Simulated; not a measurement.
Mg3ZnO4 (R-3m): zone-centre phonons and dielectric response

Perturbation theory with PBEsol on the PBEsol cell, ground state and force constants on an 8×8×8 mesh. Spin-unpolarised throughout; all numbers are computed.

Space group R-3m (No. 166), trigonal; a = 2.992 Å, c = 29.225 Å in the conventional setting, 9.44 Å³ an atom. Around Mg lie 6 O at 2.10–2.11 Å; around Mg lie 6 O at 2.11 Å; around Zn lie 6 O at 2.13 Å; around O lie 6 Mg at 2.11 Å; around O lie 3 Mg at 2.10 Å and 3 Zn at 2.13 Å.

```
CELL_PARAMETERS angstrom
1.49624 0.86385 9.74179
-1.49624 0.86385 9.74179
0.00000 -1.72771 9.74179
ATOMIC_POSITIONS crystal
Mg 0.75017 0.75017 0.75017
Mg 0.50000 0.50000 0.50000
Mg 0.24983 0.24983 0.24983
Zn 0.00000 0.00000 0.00000
O 0.87489 0.87489 0.87489
O 0.62382 0.62382 0.62382
O 0.37618 0.37618 0.37618
O 0.12511 0.12511 0.12511
```

Optical modes without the longitudinal term:
```csv
ω (cm⁻¹),degeneracy,"IR intensity, summed over the level ((D/Å)²/amu)"
122,2,1.90
151,2,0.00
227,2,3.23
247,1,1.36
313,1,0.00
320,2,0.00
333,2,19.40
354,1,33.88
368,2,0.00
379,2,52.30
472,1,3.02
544,1,0.00
617,1,0.63
645,1,0.00
```

The zone-centre optical frequencies run from 122 to 645 cm⁻¹, none imaginary (the rest of the zone wasn't tested). With the long-range field the highest mode reaches 675 cm⁻¹. Of the real levels 8 are infrared active, the strongest at 379 cm⁻¹.

The clamped-ion dielectric constant comes out as 3.68 along x and y, 3.61 along z. With the ions relaxed, ε⁰ is 14.0 along x and y, 12.3 along z. Born charges, averaged over directions: Mg +2.05, Zn +2.16, O -2.10 to -2.05 e.

Wall time of the runs: PBE band structure (8 atoms), 7.5 s; PBE relaxation (8 atoms), 10 s; PBEsol relaxation (8 atoms), 21 s; PBEsol phonon run, 15 min. They ran on 4 threads of Arm Neoverse V2. Launch command: `dft run input.yaml --threads 4 --pin off --max-ram 6451MiB --backend cpu --events-out ev --progress --plain --runs-dir out`. Each time covers all that its run computed. The hosts were shared, and the program was a development build.
